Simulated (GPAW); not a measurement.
# ZrS2 (P-3m1) in GPAW: a series of runs

Aim: see how the results for ZrS2 move with the level of theory and the settings. Levels: r2SCAN+U, mBEEF, LDA+U. Tasks: band structure, G0W0 quasiparticle levels.

Everything below comes from runs of GPAW 26.7.0. Logs are shortened: lines on timing, memory, paths and dates and some standing lists are left out, and cuts for length are marked. The log counts tension as positive stress, the text compression.

**Experimental background.**

“Stress-Tuned Optical Transitions in Layered 1T-MX2 (M= Hf, Zr, Sn; X= S, Se) Crystals”, 2022, arxiv:2210.12074 quotes, for a bulk crystal of ZrS2: band gap 1.68 eV (indirect).

How close the calculation comes is told below.

## Step 1: The structure

The structure is trigonal, space group P-3m1 (No. 164). Conventional cell: a = 3.691 Å, b = 3.691 Å, c = 6.041 Å, α = 90.00°, β = 90.00°, γ = 120.00°. Zr (site symmetry -3m) has 6 S at 2.57 Å as nearest neighbours. S (site symmetry 3m) is surrounded by 3 Zr at 2.57 Å.

The cell is a database's computed one.

## Step 2: Band structure, r2SCAN+U

The input, run.py:

```python
from ase import Atoms
from ase.dft.bandgap import bandgap
from ase.io import write
from ase.units import GPa
from gpaw import GPAW, PW

atoms = Atoms(['Zr', 'S', 'S'],
              cell=[[3.6913825498, 0.0, 0.0],
                    [-1.8456912749, 3.1968310632, 0.0],
                    [0.0, 0.0, 6.04107701]],
              scaled_positions=[[0.0, 0.0, 0.0],
                                [0.3333333333, 0.6666666667, 0.23790997],
                                [0.6666666667, 0.3333333333, 0.76209003]],
              pbc=True)

calc = GPAW(mode=PW(600),
            xc='MGGA_X_R2SCAN+MGGA_C_R2SCAN',
            kpts={'size': (6, 6, 3), 'gamma': True},
            occupations={'name': 'fermi-dirac', 'width': 0.05},
            setups={'Zr': ':d,1.0'},
            nbands=24,
            convergence={'density': 1e-05, 'energy': 1e-05},
            maxiter=150,
            txt='gpaw.txt')
atoms.calc = calc
energy = atoms.get_potential_energy()
forces = atoms.get_forces()
stress = atoms.get_stress()
calc.write('gs.gpw')
write('result.traj', atoms)
print(f'Energy: {energy:.6f} eV')
print('Forces (eV/A):')
print(forces.round(4))
print('Stress (GPa):', (stress / GPa).round(3))
print('Fermi level:', round(calc.get_fermi_level(), 4), 'eV')
print(f'Gap: {bandgap(calc)[0]:.4f} eV, direct: {bandgap(calc, direct=True)[0]:.4f} eV')

path = atoms.cell.bandpath('GMKGALHA,LM,KH', npoints=80, eps=1e-4)
bs_calc = calc.fixed_density(kpts=path, symmetry='off', nbands=39,
                             convergence={'bands': 'CBM+6.0', 'eigenstates': 1e-6}, txt='bands.txt')
bs = bs_calc.band_structure()
bs.write('bs.json')
print(f'Gap on the path: {bandgap(bs_calc)[0]:.4f} eV')
```

Potentials or basis: GPAW PAW data sets (gpaw-data 1.2.1), pw.

Launch:

```sh
OMP_NUM_THREADS=1 python run.py
```

gpaw.txt:

```text
__  _  _
 | _ |_)|_||  |
 |__||  | ||/\| - 26.7.0

Input parameters:
  mode=PW(ecut=600.0),
  convergence={'density': 1e-05, 'energy': 1e-05},
  kpts=MonkhorstPack(size=(6, 6, 3), gamma=True),
  maxiter=150,
  nbands=24,
  occupations=Occupations(name='fermi-dirac', width=0.05),
  setups={'Zr': ':d,1.0'},
  xc=XC(name='MGGA_X_R2SCAN+MGGA_C_R2SCAN')

Diagonalizing LCAO Hamiltonian
Converting LCAO to pw mode

            S

        S

       Zr

Atoms  # Å, Bohr magnetons
|   | symbol |         x |        y |        z |    initial magnetic moments |
|---|--------|-----------|----------|----------|-----------------------------|
| 0 |     Zr |  0.000000 | 0.000000 | 0.000000 | ( 0.0000,  0.0000,  0.0000) |
| 1 |      S | -0.000000 | 2.131221 | 1.437232 | ( 0.0000,  0.0000,  0.0000) |
| 2 |      S |  1.845691 | 1.065610 | 4.603845 | ( 0.0000,  0.0000,  0.0000) |

Unit cell  # Å
| periodic |         x |        y |        z |  lengths |     angles |
|----------|-----------|----------|----------|----------|------------|
|      yes |  3.691383 | 0.000000 | 0.000000 | 3.691383 |  90.000000 |
|      yes | -1.845691 | 3.196831 | 0.000000 | 3.691383 |  90.000000 |
|      yes |  0.000000 | 0.000000 | 6.041077 | 6.041077 | 120.000000 |

Number of symmetries: 12
Symmetry operations  # r_c * U_cc + t_c -> r_c
|    | kind |            matrix            |
|----|------|------------------------------|
|  0 |  σ   |  1, 1, 0,  0,-1, 0,  0, 0, 1 |
|  1 |  S6  |  1, 1, 0, -1, 0, 0,  0, 0,-1 |
|  2 |  E   |  1, 0, 0,  0, 1, 0,  0, 0, 1 |
|  3 |  C2  |  1, 0, 0, -1,-1, 0,  0, 0,-1 |
|  4 |  C2  |  0, 1, 0,  1, 0, 0,  0, 0,-1 |
|  5 |  C3  |  0, 1, 0, -1,-1, 0,  0, 0, 1 |
|  6 |  S6  |  0,-1, 0,  1, 1, 0,  0, 0,-1 |
|  7 |  σ   |  0,-1, 0, -1, 0, 0,  0, 0, 1 |
|  8 |  σ   | -1, 0, 0,  1, 1, 0,  0, 0, 1 |
|  9 |  i   | -1, 0, 0,  0,-1, 0,  0, 0,-1 |
| 10 |  C3  | -1,-1, 0,  1, 0, 0,  0, 0, 1 |
| 11 |  C2  | -1,-1, 0,  0, 1, 0,  0, 0,-1 |

BZ-sampling:
  Number of BZ points: 108
  Number of IBZ points: 17

  Monkhorst-Pack size: [6, 6, 3]
  Monkhorst-Pack shift: [0.08333333333333333, 0.08333333333333333, 0.0]

K-points  # in reciprocal-cell coordinates
|     |                                coordinates |     weight |
|-----|--------------------------------------------|------------|
|   0 | (  0.00000000,   0.00000000,   0.00000000) | 0.00925926 |
|   1 | (  0.00000000,   0.00000000,   0.33333333) | 0.01851852 |
|   2 | (  0.16666667,   0.00000000,  -0.33333333) | 0.05555556 |
|   3 | (  0.16666667,   0.00000000,   0.00000000) | 0.05555556 |
|   4 | (  0.16666667,   0.00000000,   0.33333333) | 0.05555556 |
|   5 | (  0.33333333,  -0.16666667,   0.00000000) | 0.05555556 |
|   6 | (  0.33333333,  -0.16666667,   0.33333333) | 0.11111111 |
|   7 | (  0.33333333,   0.00000000,  -0.33333333) | 0.05555556 |
|   8 | (  0.33333333,   0.00000000,   0.00000000) | 0.05555556 |
|   9 | (  0.33333333,   0.00000000,   0.33333333) | 0.05555556 |
| ... |                                            |            |
|  16 | (  0.50000000,   0.50000000,   0.33333333) | 0.05555556 |

Plane wave coefficients: 2418
Cutoff: 600.0 eV

Spin-components: 1 (collinear spins)
Bands:           24
Projectors:      16
Spin-degeneracy: 2
Datatype:        complex128

Parallelization:
  kpt:    1
  domain: 1
  band:   1

Density:
  Valence electrons: 24.0
  Components: 1
  Grid points: [21 21 35]
  Charge: 0.0  # |e|

Potential:
  Grid points: [21 21 35]

species:
  Zr:
    name:    Zirconium
    Z:       40.0
    valence: 12
    core:    28
    charge:  0.0  # [|e|]
    Hubbard: {U: 1.0,  # eV
              l: 2,
              scale: True}
    compensation charges:
      type: gauss
      rc: 0.40  # [Å]
      lmax: 2
    cutoffs:
      filter: 2.39  # [Å]
      core: 1.59  # [Å]
    projectors
    | kind |    occ | energy [eV] | rcut [Å] |
    |------|--------|-------------|----------|
    |   4s |  2.000 |     -54.478 |    1.323 |
    |   5s |  2.000 |      -4.438 |    1.323 |
    |   4p |  6.000 |     -32.467 |    1.334 |
    |   5p |  0.000 |      -1.470 |    1.334 |
    |   4d |  2.000 |      -3.600 |    1.244 |
    |    d |        |      23.611 |    1.244 |

    Using partial waves for Zr as LCAO basis

  S:
    name:    Sulfur
    Z:       16.0
    valence: 6
    core:    10
    charge:  0.0  # [|e|]
    compensation charges:
      type: gauss
      rc: 0.24  # [Å]
      lmax: 2
    cutoffs:
      filter: 1.77  # [Å]
      core: 1.66  # [Å]
    projectors
    | kind |    occ | energy [eV] | rcut [Å] |
    |------|--------|-------------|----------|
    |   3s |  2.000 |     -17.254 |    0.974 |
    |   3p |  4.000 |      -7.008 |    0.979 |
    |    s |        |       9.957 |    0.974 |
    |    p |        |      20.203 |    0.979 |
    |    d |        |       0.000 |    0.900 |

    Using partial waves for S as LCAO basis

Reference energy: -119608.811030  # eV

eigensolver:
  PPCG
  Converge bands: occupied
  niter=2

density mixing:
  MSR1-Mixer
  Pratt-step length: 0.05
  Maximum mixing coefficient: 0.75
  Old densities: 10
  SVD Regularization: 0.005
  Good broyden scale: 1.0
  Trust region scale: 1.0
  Backstep threshold: 4.0
  History deletion threshold: 6.0
  Fourier metric: weight=20.0, sigma=0.015

occupation numbers:
  Fermi-Dirac:
    width: 0.0500  # eV

poisson solver:
  ecut: 4800.0  # eV

xc functional:
  name: MGGA_X_R2SCAN+MGGA_C_R2SCAN with 2 nearest neighbor stencil

convergence criteria:
[... 6 lines left out ...]
|iter     | |      energy | eigst |  dens |
|---------|-|-------------|-------|-------|
|iter:   1| |  -46.276390 | +0.16 |       |
|iter:   2| |  -39.660353 | -1.18 | -1.03 |
|iter:   3| |-52410080.937251 | +7.43 | -1.02 |
|iter:   4| |  -28.919732 | +1.83 | +2.61 |
|iter:   5| |  -38.085241 | +1.23 | -0.23 |
|iter:   6| |  -39.088973 | -0.48 | -1.30 |
|iter:   7| |  -39.085581 | -2.07 | -1.51 |
|iter:   8| |  -39.078830 | -2.49 | -1.78 |
|iter:   9| |  -39.080218 | -3.08 | -2.26 |
|iter:  10| |  -39.080422 | -4.41 | -2.77 |
|iter:  11| |  -39.080427c| -5.61 | -3.47 |
|iter:  12| |  -39.080423c| -6.29 | -3.76 |
|iter:  13| |  -39.080423c| -7.39 | -4.70 |
|iter:  14| |  -39.080423c| -7.95c| -5.00c|

Converged in 14 steps
Energy contributions relative to reference atoms: (reference = -119608.811030)

Energy contributions:
  Kinetic:           7.153245
  Coulomb:         -10.978842
  Zero:              0.186729
  External:          0.000000
  Xc:              -35.441555
  Entropy:          -0.000000
  Spinorbit:         0.000000
  ----------------------------
  Free energy:     -39.080423
  Extrapolated:    -39.080423

dipole moment: (-6.748393, -11.688560, -22.087965)  # |e|*Ang

Fermi level: 5.132
Eigenvalues  # (at kpt = [0.000, 0.000, 0.000])
| band index |      eig [eV] | occ [0-2] |
|------------|---------------|-----------|
|          0 |       -46.554 |     2.000 |
|        ... |               |           |
|          4 |        -8.766 |     2.000 |
|          5 |        -7.307 |     2.000 |
|          6 |         0.106 |     2.000 |
|          7 |         1.492 |     2.000 |
|          8 |         1.493 |     2.000 |
|          9 |         4.252 |     2.000 |
[... 8 lines left out ...]
|         18 |        10.874 |     0.000 |
|         19 |        14.488 |     0.000 |
|        ... |               |           |
|         23 |        19.017 |     0.000 |

Gap: 1.595 eV
Transition (v -> c):
  (s=0, k=3, n=11, [0.17, 0.00, 0.00]) -> (s=0, k=16, n=12, [0.50, 0.50, 0.33])
Direct/indirect transitions are different
Direct gap: 2.171 eV
Transition at: (s=0, k=0, n=11, [0.00, 0.00, 0.00])

Forces  # eV/Ang
|        x |        y |        z |
|----------|----------|----------|
| -0.00000 |  0.00000 |  0.00000 |  # Zr   0
|  0.00000 |  0.00000 |  0.04250 |  # S    1
|  0.00000 | -0.00000 | -0.04250 |  # S    2

Stress tensor  # eV/Ang^3
|         x |         y |         z |
|-----------|-----------|-----------|
| -0.005333 |  0.000000 |  0.000000 |
|  0.000000 | -0.005333 |  0.000000 |
|  0.000000 |  0.000000 | -0.002705 |

# Writing to gs.gpw (mode='')
```

bands.txt:

```text
Diagonalizing LCAO Hamiltonian
Converting LCAO to pw mode
convergence criteria:
- Maximum integral of absolute [eigenst]ate change: 1e-06 eV^2 / valence electron
maximum number of iterations: 150

SCF iterations
|iter     | |      energy | eigst |  dens |
[... 86 lines left out ...]
         [0.5       , 0.        , 0.08333333],
         [0.5       , 0.        , 0.        ],
         [0.33333333, 0.33333333, 0.        ],
         [0.33333333, 0.33333333, 0.08333333],
         [0.33333333, 0.33333333, 0.16666667],
         [0.33333333, 0.33333333, 0.25      ],
         [0.33333333, 0.33333333, 0.33333333],
         [0.33333333, 0.33333333, 0.41666667],
         [0.33333333, 0.33333333, 0.5       ]])),
  maxiter=150,
  nbands=39,
  occupations=Occupations(name='fermi-dirac', width=0.05),
  setups={'Zr': ':d,1.0'},
  symmetry=Symmetry(point_group=False, time_reversal=False),
  xc=XC(name='MGGA_X_R2SCAN+MGGA_C_R2SCAN')
```

It took 3.1 min on 1 thread of Intel Xeon Platinum 8488C (Sapphire Rapids), shared host; peak memory 0.48 GiB.

Results:

- Free energy: -39.0804 eV
- Pressure: 0.7 GPa
- Largest force: 0.042 eV/Å
- Band gap on the k mesh: 1.60 eV, indirect (least direct gap 2.17 eV)
- Band gap along the path: 1.51 eV, indirect (least direct gap 2.17 eV)

Forces in eV/Å, atoms in the order of the input:
```
Zr   0.000  0.000  0.000
S    0.000  0.000  0.042
S    0.000  0.000 -0.042
```

Levels at the corners of the path, in eV from the valence-band top:
| point | band 10 | band 11 | band 12 | band 13 | band 14 | band 15 |
| --- | --- | --- | --- | --- | --- | --- |
| Γ | -0.12 | -0.12 | -0.05 | 2.12 | 2.12 | 3.01 |
| M | -2.34 | -1.71 | -1.25 | 1.66 | 3.88 | 4.16 |
| K | -2.01 | -2.01 | -1.49 | 2.77 | 3.75 | 3.75 |
| Γ | -0.12 | -0.12 | -0.05 | 2.12 | 2.12 | 3.01 |
| A | -1.61 | -0.22 | -0.22 | 2.09 | 2.10 | 3.35 |
| L | -2.23 | -1.05 | -0.83 | 1.51 | 3.86 | 4.17 |
| H | -1.92 | -1.79 | -1.79 | 2.89 | 3.52 | 3.52 |
| A | -1.61 | -0.22 | -0.22 | 2.09 | 2.10 | 3.35 |
| L | -2.23 | -1.05 | -0.83 | 1.51 | 3.86 | 4.17 |
| M | -2.34 | -1.71 | -1.25 | 1.66 | 3.88 | 4.16 |
| K | -2.01 | -2.01 | -1.49 | 2.77 | 3.75 | 3.75 |
| H | -1.92 | -1.79 | -1.79 | 2.89 | 3.52 | 3.52 |

Caveat: the PAW data sets were made with another functional, which shifts forces and pressure a little; the mesh misses the band edges, which the band path finds closer together.

## Step 3: Band structure, mBEEF, spin-orbit coupling, no magnetisation

The input, run.py:

```python
import numpy as np
from ase.dft.bandgap import bandgap
from ase.io import read, write
from ase.units import GPa
from gpaw import GPAW, PW
from gpaw.spinorbit import soc_eigenstates

atoms = read('POSCAR')

calc = GPAW(mode=PW(600),
            xc='mBEEF',
            kpts={'size': (6, 6, 3), 'gamma': True},
            occupations={'name': 'fermi-dirac', 'width': 0.05},
            nbands=24,
            convergence={'density': 1e-05, 'energy': 1e-05},
            maxiter=150,
            txt='gpaw.txt')
atoms.calc = calc
energy = atoms.get_potential_energy()
forces = atoms.get_forces()
stress = atoms.get_stress()
calc.write('gs.gpw')
write('result.traj', atoms)
print(f'Energy: {energy:.6f} eV')
print('Forces (eV/A):')
print(forces.round(4))
print('Stress (GPa):', (stress / GPa).round(3))
print('Fermi level:', round(calc.get_fermi_level(), 4), 'eV')
print(f'Gap: {bandgap(calc)[0]:.4f} eV, direct: {bandgap(calc, direct=True)[0]:.4f} eV')

path = atoms.cell.bandpath('GMKGALHA,LM,KH', npoints=80, eps=1e-4)
bs_calc = calc.fixed_density(kpts=path, symmetry='off', nbands=39,
                             convergence={'bands': 'CBM+6.0', 'eigenstates': 1e-6}, txt='bands.txt')
bs = bs_calc.band_structure()
bs.write('bs.json')
print(f'Gap on the path: {bandgap(bs_calc)[0]:.4f} eV')

soc = soc_eigenstates(bs_calc, theta=54.7, phi=45, ignore_xc_potential=True)
np.savetxt('soc_bands.dat', soc.eigenvalues(), fmt='%.4f')
mesh = soc_eigenstates('gs.gpw', theta=54.7, phi=45, ignore_xc_potential=True)
np.savetxt('soc_mesh.dat', mesh.eigenvalues(), fmt='%.4f')
print('Fermi level with spin-orbit coupling:', round(mesh.fermi_level, 4), 'eV')
```

The input, POSCAR:

```
ZrS2
1.0
    3.6913825498      0.0000000000      0.0000000000
   -1.8456912749      3.1968310632      0.0000000000
    0.0000000000      0.0000000000      6.0410770100
Zr S
1 2
Direct
    0.0000000000      0.0000000000      0.0000000000
    0.3333333333      0.6666666667      0.2379099700
    0.6666666667      0.3333333333      0.7620900300
```

Potentials or basis: GPAW PAW data sets (gpaw-data 1.2.1), pw.

Launch:

```sh
OMP_NUM_THREADS=1 python run.py
```

Wall time 2.9 min (1 thread of Intel Xeon Platinum 8488C (Sapphire Rapids), shared host); peak memory 0.5 GiB.

Results (log left out):

```
Free energy             : -166.7880 eV
Pressure                : -0.2 GPa
Largest force           : 0.263 eV/Å
Band gap on the k mesh  : 1.58 eV, indirect (least direct gap 2.04 eV)
Band gap along the path : 1.51 eV, indirect (least direct gap 2.04 eV)
```

Forces in eV/Å, atoms in the order of the input:
```
Zr   0.000  0.000  0.000
S    0.000  0.000 -0.263
S    0.000  0.000  0.263
```

Levels at the corners of the path, in eV from the valence-band top:
| point | band 20 | band 21 | band 22 | band 23 | band 24 | band 25 | band 26 | band 27 | band 28 | band 29 |
| --- | --- | --- | --- | --- | --- | --- | --- | --- | --- | --- |
| Γ | -0.20 | -0.09 | -0.09 | -0.03 | -0.03 | 2.01 | 2.01 | 2.05 | 2.05 | 2.94 |
| M | -2.30 | -1.63 | -1.63 | -1.21 | -1.21 | 1.66 | 1.66 | 3.67 | 3.67 | 3.97 |
| K | -1.98 | -1.97 | -1.97 | -1.44 | -1.44 | 2.67 | 2.67 | 3.58 | 3.58 | 3.65 |
| Γ | -0.20 | -0.09 | -0.09 | -0.03 | -0.03 | 2.01 | 2.01 | 2.05 | 2.05 | 2.94 |
| A | -1.48 | -0.27 | -0.27 | -0.19 | -0.19 | 1.99 | 1.99 | 2.02 | 2.02 | 3.28 |
| L | -2.20 | -1.05 | -1.05 | -0.80 | -0.80 | 1.51 | 1.51 | 3.66 | 3.66 | 3.96 |
| H | -1.83 | -1.79 | -1.79 | -1.78 | -1.78 | 2.76 | 2.76 | 3.38 | 3.38 | 3.45 |
| A | -1.48 | -0.27 | -0.27 | -0.19 | -0.19 | 1.99 | 1.99 | 2.02 | 2.02 | 3.28 |
| L | -2.20 | -1.05 | -1.05 | -0.80 | -0.80 | 1.51 | 1.51 | 3.66 | 3.66 | 3.96 |
| M | -2.30 | -1.63 | -1.63 | -1.21 | -1.21 | 1.66 | 1.66 | 3.67 | 3.67 | 3.97 |
| K | -1.98 | -1.97 | -1.97 | -1.44 | -1.44 | 2.67 | 2.67 | 3.58 | 3.58 | 3.65 |
| H | -1.83 | -1.79 | -1.79 | -1.78 | -1.78 | 2.76 | 2.76 | 3.38 | 3.38 | 3.45 |

Caveat: spin-orbit coupling was added after a scalar SCF, so levels and gaps hold it while energy, forces, pressure and moments don't; this program's spin-orbit splittings come out too wide for heavy elements; the PAW data sets were made with another functional, which shifts forces and pressure a little.

(Continued in part 2 of 2.)
